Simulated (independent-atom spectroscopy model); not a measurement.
## Data sheet for Li₉Al₄ from an independent-atom model

Density 1.269 g/cm³ (from a cell in the Crystallography Open Database); formula mass 170 g/mol; mass fractions Li 36.7 %, Al 63.3 %.

**Photon attenuation.** Computed as the mass-weighted sum of elemental attenuation coefficients from the Elam tables.

| hν (keV) | μ/ρ (cm²/g) | half-value layer (mm) | photo (%) | coherent (%) | incoherent (%) |
| --- | --- | --- | --- | --- | --- |
| 2.21 | 1129 | 0.00484 | 99.9 | 0.1 | 0.0 |
| 15 | 5.118 | 1.07 | 93.2 | 4.2 | 2.6 |
| 17.48 | 3.292 | 1.66 | 90.7 | 5.2 | 4.2 |
| 30 | 0.7749 | 7.05 | 71.5 | 9.5 | 19.0 |
| 60.1 | 0.2283 | 23.9 | 26.4 | 9.9 | 63.7 |
| 84.7 | 0.1708 | 32.0 | 11.7 | 7.0 | 81.3 |
| 122.1 | 0.1412 | 38.7 | 4.3 | 4.3 | 91.4 |
| 140.5 | 0.1332 | 41.0 | 2.9 | 3.5 | 93.6 |
| 200 | 0.1163 | 47.0 | 1.1 | 2.0 | 96.9 |
| 511 | 0.08036 | 68.0 | 0.1 | 0.5 | 99.4 |

**Core-loss edges.** Simulated for a thin specimen: atoms × partial cross section (first Born approximation, Dirac-Hartree-Slater continuum), single scattering, no white lines or giant resonances. Listed are K, p, d and f edges from 35 to 3200 eV; where a pair is split by more than 0.35 of the window only the lower edge is given, and overlap of windows is ignored.

Conditions: 80 keV beam, collection semi-angle 20 mrad, window 100 eV.

```tsv
edge (eV)	assignment	relative intensity	cross section (b)
55	Li K	100.0	117000
72	Al L2,3	80.6	213000
1559	Al K	0.052	137
```

**Electron mean free paths.** Computed with TPP-2M (inelastic) and free-atom Dirac partial waves (elastic, transport); the effective attenuation length for overlayers is L = λ(1 − 0.738 ω) with albedo ω = λ/(λ + λ_tr). The TPP-2M gap parameter is set to 0, which shortens the paths if the solid is an insulator. Both formulas are extrapolated above 2 keV.

TPP-2M valence count per formula unit: 21; free-electron plasmon energy 11.4 eV.

| energy (eV) | inelastic λ (nm) | elastic (nm) | transport (nm) | albedo | attenuation length (nm) |
| --- | --- | --- | --- | --- | --- |
| 310 | 1.16 | 1.17 | 6.96 | 0.142 | 1.03 |
| 465 | 1.56 | 1.61 | 12.3 | 0.112 | 1.43 |
| 700 | 2.13 | 2.22 | 22.4 | 0.087 | 1.99 |
| 1200 | 3.27 | 3.44 | 51.3 | 0.060 | 3.12 |
| 1400 | 3.70 | 3.91 | 65.3 | 0.054 | 3.55 |
| 2000 | 4.96 | 5.27 | 116 | 0.041 | 4.81 |
| 3000 | 6.94 | 7.46 | 226 | 0.030 | 6.79 |
| 5000 | 10.7 | 11.7 | 540 | 0.019 | 10.5 |

**Photoelectron survey.** Peak areas are calculated for a homogeneous solid (computed cross sections, dipole angular factors, TPP-2M paths, tabulated binding energies of the elements, no chemical shifts). The TPP-2M gap parameter is set to 0, which shortens the paths if the solid is an insulator. At this photon energy non-dipole terms are ignored and TPP-2M is extrapolated. Listed are full shells bound by more than 14 eV, with kinetic energy above 150 eV and area above 1 % of the strongest (a doublet is listed only if both partners pass the cuts on binding and kinetic energy, and then whole if its stronger partner passes 1 %); Auger lines and the 2s levels of N, O and F are left out, and shallow levels are bands in real solids.

Conditions: photon energy 5414.7 eV, 54.7° between source and analyser.

Peaks as binding energy (eV) (assignment, relative intensity): 72.6 (Al 2p, 1.6), 117.8 (Al 2s, 7.8), 1559.0 (Al 1s, 100.0).
